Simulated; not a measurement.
# RuB2 (Pmmn): other levels of theory at one geometry

How much do the gap and the pressure of RuB2 (Pmmn) depend on spin–orbit coupling?

Program: an electronic-structure code. Level of theory: DFT at several levels, plane waves, PAW. These are calculated values, not measurements.

## (1) The structure to begin with

The structure is orthorhombic, space group Pmmn (No. 59). The conventional cell has a = 2.875 Å, b = 4.654 Å, c = 4.052 Å, α = 90.00°, β = 90.00°, γ = 90.00°. B (site symmetry m) has 3 B at 1.82 to 1.88 Å and 4 Ru at 2.16 to 2.28 Å as nearest neighbours. Ru (site symmetry mm2) is surrounded by 8 B at 2.16 to 2.28 Å.

Structure file:

```cif
data_structure
_symmetry_space_group_name_H-M 'Pmmn:1'
_symmetry_Int_Tables_number 59
_cell_length_a 2.8749
_cell_length_b 4.6537
_cell_length_c 4.0521
_cell_angle_alpha 90.000
_cell_angle_beta 90.000
_cell_angle_gamma 90.000
_cell_volume 54.21
loop_
_atom_site_label
_atom_site_type_symbol
_atom_site_symmetry_multiplicity
_atom_site_Wyckoff_symbol
_atom_site_fract_x
_atom_site_fract_y
_atom_site_fract_z
_atom_site_occupancy
B1 B 4 e 0.00000 0.80436 0.36362 1
Ru1 Ru 2 a 0.00000 0.00000 0.84799 1
```

This cell comes from an earlier session at PBE: 9.036 Å³/atom at 0.01 GPa, on a 14×8×10 mesh, a metal on this mesh.

Levels to run: PBE+SOC. Hardware: 2 threads of AMD EPYC (Zen 3), shared host.

## (2) PBE+SOC

File input.yaml:

```yaml
crystal:
  lattice:
    - [2.8749163421, 0.0, 0.0]
    - [0.0, 4.653733718, 0.0]
    - [0.0, 0.0, 4.0521465049]
  atoms:
    - { symbol: B, position: [0.0, 0.8043573195, 0.3636197616] }
    - { symbol: B, position: [0.0, 0.1956426805, 0.3636197616] }
    - { symbol: B, position: [0.5, 0.3043573195, 0.6363802384] }
    - { symbol: B, position: [0.5, 0.6956426805, 0.6363802384] }
    - { symbol: Ru, position: [0.0, 0.0, 0.847991579] }
    - { symbol: Ru, position: [0.5, 0.5, 0.152008421] }
basis:
  ecutwfc: 420
  ecutrho_ratio: 4
kpoints:
  mp_grid: { grid: [14, 8, 10] }
hamiltonian:
  xc: pbe
scf:
  occupations: { method: gaussian, width: 0.05 }
output:
  forces: true
  stress: true
  eigenvalues: true
  populations: true
  dos: { projected: true, de: 0.02 }
magnetization:
  noncollinear: true
  spin_orbit: true
```

The run is started by

```console
$ dft run input.yaml --threads 2 --pin off --max-ram 5120MiB --backend cpu --events-out ev --progress --plain --runs-dir out
```

Before running it: what results should come out? Wanted: for each run, pressure.

As calculated:

| level | mesh | gap on the mesh (eV) | pressure (GPa) | time |
| --- | --- | --- | --- | --- |
| PBE | 14×8×10 | metal | 0.0 | 2.9 min* |
| PBE+SOC | 14×8×10 | metal | 0.0 | 3.4 min* |

Times are on 2 threads of AMD EPYC (Zen 3), shared host. * Includes bands or densities of states.

Every level gives a metal. Total energies of different levels have different zeros and can't be compared.
